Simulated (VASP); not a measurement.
Set up this calculation in VASP 6.6.1, as the native input.

* Task: single point
* Functional: PBEsol
* Potentials or basis: VASP PAW PBE potentials, release 64 (Sn_d, S)
* Cutoff: 520 eV
* k mesh: 2 × 2 × 1, shifted
* Occupations: fermi-dirac, width 0.1896 eV
* Spin: no spin polarisation
* Dipole correction: no
* Further INCAR settings: LREAL = Auto; ALGO = Fast; EDIFF = 1e-06; NBANDS = 94

The structure of SnS lies in POSCAR:

```
SnS
1.0
    0.0000000000      4.0625540405     -4.3145347424
    0.0000000000      4.0625540405      4.3145347424
   11.3143914494      0.0000000000      0.0000000000
Sn S
8 8
Direct
    0.2985518204      0.1653900696      0.1388460888
    0.7575670574      0.6067468557      0.0827689235
    0.3204769934      0.5596469298      0.3649426501
    0.7102600294      0.0568985041      0.3228467051
    0.9082076455      0.4817475264      0.5932420696
    0.4089398514      1.0056660696      0.5839080281
    0.8377891570      0.9668881290      0.8180576076
    0.3663583618      0.3894326922      0.8608097080
    0.8081497206      0.4027092492      0.8380315497
    0.3481021873      0.9783682907      0.8019764068
    0.9379109795      1.0601508110      0.5615130101
    0.4395811038      0.5079275230      0.5692656144
    0.1580246310      0.1192883570      0.3339349727
    0.7344104225      0.4831374429      0.2890577027
    0.2611286783      0.7509905351      0.0706764481
    0.8956966660      0.1418858395      0.0690904149
```

The input as run:

INCAR

```
SYSTEM = SnS
ALGO     = Fast           ! electronic algorithm
EDIFF    = 1E-6           ! SCF threshold, eV
ENCUT    = 520            ! plane-wave cutoff, eV
GGA      = PS             ! functional
ISIF     = 2              ! what is computed and relaxed
ISMEAR   = -1             ! smearing method
LASPH    = .True.         ! aspherical terms in the spheres
LCHARG   = .False.        ! write CHGCAR
LREAL    = Auto         
LWAVE    = .False.        ! write WAVECAR
NBANDS   = 94             ! bands
NELM     = 100            ! most SCF steps
PREC     = Accurate       ! precision mode
SIGMA    = 0.1896         ! smearing width, eV
```

KPOINTS

```
Automatic mesh
0
Gamma
  2 2 1
  0.5 0.5 0
```

Potentials or basis: VASP PAW PBE potentials, release 64 (Sn_d, S).

Launch:

```sh
$ cat potpaw_PBE.64/Sn_d/POTCAR potpaw_PBE.64/S/POTCAR > POTCAR
$ mpirun -np 1 vasp_std > vasp.out
```

Results of the run:

```json
{
  "Pressure": "0.0 GPa",
  "Largest force": "2.553 eV/Å",
  "Band gap on the k mesh": "1.01 eV, indirect (least direct gap 1.06 eV)"
}
```

Caveat: the k mesh is coarse (spacing up to 0.56 Å⁻¹), so the values aren't converged; the PAW data sets were made with another functional, which shifts forces and pressure a little; spin-orbit coupling is left out, which moves the levels of the heavy elements.

Wall time 2 min on 1 thread of Intel(R) Xeon(R) Platinum 8488C (Sapphire Rapids) (shared host), peak memory 0.44 GiB.
